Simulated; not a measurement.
GeH4 on a (100) slab of ZnS (P6_3mc (No. 186)), 4 planes, outer planes ZnS (top) and ZnS (bottom), 1 a cell of 47.3 Å², relaxed and still whole (its atoms last):

```xyz
21
Lattice="7.5879 0.0000 0.0000 0.0000 6.2355 0.0000 0.0000 0.0000 24.7172" Properties=species:S:1:pos:R:3 pbc="T T T"
Zn    3.7939    6.2005    8.0000
Zn    0.0000    6.2005    8.0000
S     3.7939    3.8698    8.0000
S     0.0000    3.8698    8.0000
Zn    5.6909    3.0827    9.0952
Zn    1.8970    3.0827    9.0952
S     5.6909    0.7521    9.0952
S     1.8970    0.7521    9.0952
Zn    5.6872    6.1735   11.3828
Zn    1.8941    6.1761   11.3795
S     5.6927    3.8221   11.3583
S     1.8950    3.8229   11.3472
Zn   -0.0024    2.7614   12.0573
Zn    3.7923    2.7223   11.9164
S    -0.0036    0.5827   12.5119
S     3.7900    0.5934   12.5207
Ge    1.1577    3.7830   14.9798
H     1.8214    5.1325   14.6985
H    -0.0427    3.6212   13.9983
H     0.5805    3.7134   16.4011
H     2.1260    2.6178   14.7316
```

All numbers below come from an electronic-structure code, DFT PBE+D3(BJ), scalar-relativistic, plane waves, PAW. Plane waves to 420 eV, a k mesh through Γ of 2×3×1 on the computed 21-atom cell and Gaussian smearing (0.05 eV); no spin polarisation. A dipole correction removes the field between periodic images along c.

It binds with 0.37 eV a molecule against the clean slab and the free molecule (no zero-point or thermal terms); its shortest contact is H–Zn 2.12 Å. Take first-order desorption with no barrier to adsorption, no reaction on the face and an assumed prefactor of 10^13 s⁻¹.

Question: How long does a molecule stay at 573 K?

Answer: τ = ν⁻¹·exp(E/k_BT) with k_BT = 0.0494 eV: E/k_BT = 7.5, so τ ≈ 2×10^-10 s. At about one hit a site a second (10⁻⁶ mbar) the coverage is near τ × 1 s⁻¹, so a layer needs more than atmospheric pressure.

Question: Where does its peak lie in a desorption experiment heated at 1 K/s?

Answer: The peak obeys E/(k_B·T_p²) = (ν/β)·exp(−E/k_BT_p). Solving gives T_p ≈ 137 K (E/k_BT_p = 31.4). An error of 0.1 eV in E moves it by about 37 K, and larger molecules have larger prefactors, which lowers it.

Question: Is this physisorption or chemisorption?

Answer: The tightest contact, Ge–Zn 3.31 Å, is 1.37 times the sum of covalent radii, and deformation and lateral interaction add up to +0.03 eV; about 0.03 e cross the plane between them. This is physisorption.

The clean reference is an ideal cut relaxed in this small cell. Real faces with dangling bonds reconstruct or are passivated, and a lower clean face would weaken the binding, shorten τ and lower T_p.

Wall-clock times, where recorded: PBE+D3(BJ) single point (3 runs, 5 to 21 atoms), 1.8 to 9.8 s each; PBE+D3(BJ) cell relaxation (4 atoms), 30 s; PBE+D3(BJ) relaxation (5 runs, 5 to 21 atoms), 13 s to 4.5 min each. They ran on 4 threads of various Arm Neoverse and Intel Xeon processors. Launch command of the longest: `dft run input.yaml --threads 4 --pin off --max-ram 10240MiB --backend cpu --events-out ev --progress --plain --runs-dir out`. This isn't a like-for-like benchmark. The hosts were shared with other jobs. The program was a development build.
